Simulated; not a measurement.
The system is GaAs.

```
As Ga
1.0
     2.67506    0.00000    0.00000
     0.00000    5.26948    0.00000
     0.00000    0.00000    2.82210
As Ga
1 1
Direct
  0.00000 0.00000 0.00061
  0.00000 0.50000 0.64939
```

Measurements of this composition are mostly on another form, of space group No. 216.

* Program: an electronic-structure code
* Task: relaxation of cell and atoms
* Functional: BLYP
* Potentials or basis: all-electron LAPW, scalar-relativistic
* Basis error allowed: 0.001 eV/atom
* k mesh: 10 × 5 × 9
* Occupations: gaussian, width 0.01 eV
* Spin: no spin polarisation

At the start: volume 19.89 Å³/atom.

Task: How do energy, volume and symmetry change on relaxing?

Result: Over 11 steps the energy falls by 74.2 meV/atom and the volume is 22.30 Å³/atom (+12.1 %); space group Pmmm (No. 47, to 0.05 Å).

Step by step:
```csv
step,energy change (eV),largest force (eV/Å),volume (Å³)
1,0.0000,0.0949,39.78
2,-0.0888,0.0776,44.14
3,-0.0980,0.1446,44.50
4,-0.1216,0.0790,44.91
5,-0.1353,0.0396,44.91
6,-0.1465,0.0243,44.82
7,-0.1472,0.0052,44.63
8,-0.1479,0.0044,44.70
9,-0.1484,0.0010,44.60
10,-0.1485,0.0003,44.60
11,-0.1485,0.0003,44.60
```

Final structure:
```
As Ga
1.0
     2.77760    0.00000    0.00000
     0.00000    5.67704    0.00000
     0.00000    0.00000    2.82871
As Ga
1 1
Direct
  0.00000 0.00000 0.82523
  0.00000 0.50000 0.82477
```

Time and hardware: the BLYP cell relaxation behind this (2 atoms in its input) took 6 min of wall time on one thread of Intel Xeon at 2.7 GHz, with a peak memory of 0.43 GiB. Command: `dft run input.yaml --threads 1 --pin off --max-ram 3072MiB --backend cpu --events-out ev --progress --plain --runs-dir out`. The host was shared, so the time is rough. The program was a development build.
